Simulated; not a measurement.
# What a change of settings does to a run on HgSe

The cell is COD entry 1538962, as deposited and not checked against the literature; nothing was relaxed. The listed cell was then made from it by scaling, straining or moving an atom.

First run: DFT, PBE, all-electron PAW with datasets made for the crystal, scalar-relativistic.

Command: `dft run input.yaml --threads 1 --pin off --max-ram 2048MiB --backend cpu --events-out ev --progress --plain --runs-dir out` The run took 50 s on 1 thread of Arm Neoverse V1, on a shared host.

```yaml
crystal:
  lattice:
    - [0.0, 3.036, 3.036]
    - [3.036, 0.0, 3.036]
    - [3.036, 3.036, 0.0]
  atoms:
    - { symbol: Hg, position: [0.0, 0.0, 0.0186327404] }
    - { symbol: Se, position: [0.75, 0.75, 0.75] }
kpoints:
  mp_grid: { grid: [9, 9, 9] }
scf:
  occupations: { method: fermi_dirac, width: 0.02 }
hamiltonian:
  xc: pbe
  pseudopotentials: { kind: all_electron, datasets: crystal }
output:
  forces: true
  stress: true
  eigenvalues: true
  efg: { contact_densities: true }
```

Result: converged; pressure 5.05 GPa; largest force 0.326 eV/Å; a gap of under 0.03 eV on the k mesh; 10 SCF iterations.

Spin–orbit coupling is left out, though it moves levels of the heavy atoms by tenths of an eV or more.

The input is then changed:

```diff
@@ -11,6 +11,7 @@
 scf:
   occupations: { method: fermi_dirac, width: 0.02 }
+  algorithm: density_mixing
 hamiltonian:
-  xc: pbe
+  xc: pbesol
   pseudopotentials: { kind: all_electron, datasets: crystal }
 output:
```

(1) Predict the outcome of the changed run.

Results:

(1) It converged; pressure 1.82 GPa; largest force 0.308 eV/Å; a gap of under 0.03 eV on the k mesh; 8 SCF iterations.
